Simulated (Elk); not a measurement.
# Zn: the change of interstitial charge with volume per atom

All results are calculated (Elk 11.2.3 patched). All-electron APW+lo DFT of a crystal at fixed atoms; charges and moments inside the muffin-tin spheres and between them, moments signed along the start.

Cell of the first row (space group Fm-3m, No. 225):
```
CELL_PARAMETERS angstrom
0.00000 1.92470 1.92470
1.92470 0.00000 1.92470
1.92470 1.92470 0.00000
ATOMIC_POSITIONS crystal
Zn 0.00000 0.00000 0.00000
```

Settings of every row: method all-electron APW+lo; functional PBE; relativity scalar; k mesh 14x14x14; filling fermi-dirac; smearing width 0.0544 eV; radius times cutoff 8; density cutoff 16 1/bohr; wave l max 10; potential l max 7; inner l max 3; radial mesh scale 2; empty states per atom 8; radial step 4; loop limit 120; point nuclei yes; added local orbitals none.

Atom:
```
element  start moment (sign of the seed field)  sphere radius (Å)
     Zn                                      0               1.27
```

Limits: the cell comes from a prototype or a list of computed structures and needn't be the stable phase.

```
row  volume per atom (Å³)  interstitial charge (electrons)
  1                14.259                           1.0134
  2                14.267                           1.0140
  3                14.563                           1.0372
  4                14.866                                ?
  5                15.018                           1.0700
  6                15.169                           1.0802
  7                15.321                           1.0901
  8                15.473                           1.0996
  9                15.625                           1.1088
 10                15.776                           1.1177
 11                 16.08                           1.1346
```

Question: what interstitial charge should row 4 give?

Worked fit of interstitial charge. Take t = volume per atom − 15, in Å³. The shown rows have t = -0.741, -0.733, -0.437, 0.018, 0.169, 0.321, 0.473, 0.625, 0.776, 1.08. Least squares give interstitial charge = 1.0687 + 0.069033 × t − 0.007506 × t² electrons; a straight line predicts inner rows, each left out in turn, worse (root mean square 0.0023 against 9.3e-05 electrons). The rows lie off it by 0.0000, -0.0001, 0.0001, 0.0001, 0.0000, 0.0000, -0.0001, -0.0001, 0.0000, 0.0001. The withheld row has t = -0.134, so the fit gives 1.0687 + 0.069033 × (-0.134) − 0.007506 × (-0.134)² = 1.0593 electrons.

The calculation gave 1.0594 electrons. The fit lies 0.0001 electrons (0.082 % of the column's range) below it, one unit of the last digit.

Cost: 11 timed runs behind this took 16 to 23 s of wall time each (median 17 s), on one thread of Arm Neoverse N1 or Intel Xeon Platinum 8488C (Sapphire Rapids), where recorded. Launch command of the longest: `OMP_NUM_THREADS=1 elk`. Some hosts were shared with other jobs, which can slow a run.
